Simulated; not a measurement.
# CuRhO2: properties at the relaxed cell

One table from this session's results is given with a row withheld; the runs are named, their logs left out.

Program: an electronic-structure code. Level of theory: DFT PBE+U, scalar-relativistic, plane waves, PAW. These are calculated values, not measurements.

2 further runs of the same task are left out: 2 set aside as unsound or not needed.

## The structure to begin with

It takes space group R-3m (No. 166, trigonal). The conventional cell has a = 3.114 Å, b = 3.114 Å, c = 17.298 Å, α = 90.00°, β = 90.00°, γ = 120.00°. Cu (site symmetry -3m) is surrounded by 2 O at 1.88 Å. Around Rh (site symmetry -3m) lie 6 O at 2.06 Å. O (site symmetry 3m) is surrounded by 1 Cu at 1.88 Å and 3 Rh at 2.06 Å.

As a file:

```cif
data_structure
_symmetry_space_group_name_H-M 'P 1'
_symmetry_Int_Tables_number 1
_cell_length_a 6.0398
_cell_length_b 6.0398
_cell_length_c 6.0398
_cell_angle_alpha 29.883
_cell_angle_beta 29.883
_cell_angle_gamma 29.883
_cell_volume 48.44
loop_
_atom_site_label
_atom_site_type_symbol
_atom_site_fract_x
_atom_site_fract_y
_atom_site_fract_z
_atom_site_occupancy
Cu1 Cu 0.00000 0.00000 0.00000 1
Rh1 Rh 0.50000 0.50000 0.50000 1
O1 O 0.10864 0.10864 0.10864 1
O2 O 0.89136 0.89136 0.89136 1
```

This cell was relaxed beforehand with the same method: volume 12.11 Å³/atom, gap on the mesh 0.79 eV.

The first run:

input.yaml reads:

```yaml
crystal:
  lattice:
    - [1.5415179206, 0.8899957864, 5.7076575904]
    - [-1.5415179206, 0.8899957864, 5.7076575904]
    - [0.0, -1.7799915729, 5.7076575904]
  atoms:
    - { symbol: Cu, position: [0.0, 0.0, 0.0] }
    - { symbol: Rh, position: [0.5, 0.5, 0.5] }
    - { symbol: O, position: [0.1086420371, 0.1086420371, 0.1086420371] }
    - { symbol: O, position: [0.8913579629, 0.8913579629, 0.8913579629] }
basis:
  ecutwfc: 420
kpoints:
  mp_grid: { grid: [12, 12, 12] }
hamiltonian:
  xc: pbe
  hubbard: { sites: [{ species: Cu, l: d, u_eff: 4.0 }] }
scf:
  occupations: { method: gaussian, width: 0.02 }
output:
  forces: true
  stress: true
  eigenvalues: true
relax:
  adjacent_minimum: "off"
  f_tol: 0.01
  max_steps: 30
  cell: { stress_tol: 0.1, fix: [volume] }
```

Launch:

```sh
$ dft run input.yaml --threads 1 --pin off --max-ram 2560MiB --backend cpu --events-out ev --progress --plain --runs-dir out
```

Among the steps run: Point at V/V0 = 0.97; The cell scaled to 1.03 of its volume; The cell scaled to 0.94 of its volume; Volume × 1.06; Volume × 0.91; Volume × 1.10; The cell scaled to 0.88 of its volume.

One of the session's tables, all rows but one given; the rest of the session is left out.

It belongs to the step «Equation of state». 

| volume (Å³/atom) | energy above the lowest point (meV/atom) | pressure (GPa) | gap on the mesh (eV) |
| --- | --- | --- | --- |
| 10.656 | 100.5 | 24.40 | 0.93 |
| 11.019 | 53.8 | 17.01 | 0.91 |
| 11.383 | 22.7 | 10.55 | 0.88 |
| 11.746 | 5.4 | 4.91 | 0.86 |
| 12.109 | 0.0 | 0.00 | 0.79 |
| 12.472 | 4.9 | -4.23 | 0.72 |
| 12.836 | ? | ? | ? |
| 13.320 | 48.7 | -11.88 | 0.57 |

Q: Estimate the row for volume (Å³/atom) = 12.836 from the others.

Worked estimate for «energy above the lowest point (meV/atom)». A straight line through the neighbours (12.472, 4.9) and (13.320, 48.7) gives 4.9 + (48.7 − 4.9) × (12.836 − 12.472) / (13.320 − 12.472) = 23.7; a parabola fitted to 3 rows on both sides gives 18.2.

The run gave: energy above the lowest point (meV/atom): 18.7; pressure (GPa): -7.85; gap on the mesh (eV): 0.65. In «energy above the lowest point (meV/atom)» the line misses by +5.0 and the parabola by -0.5.

Time and hardware: 7 of the runs behind this (PBE+U fixed-volume relaxation; inputs of 4 atoms) took 82 s to 2.4 min of wall time each (median 97 s), on one thread (processor not recorded). The program was a development build.
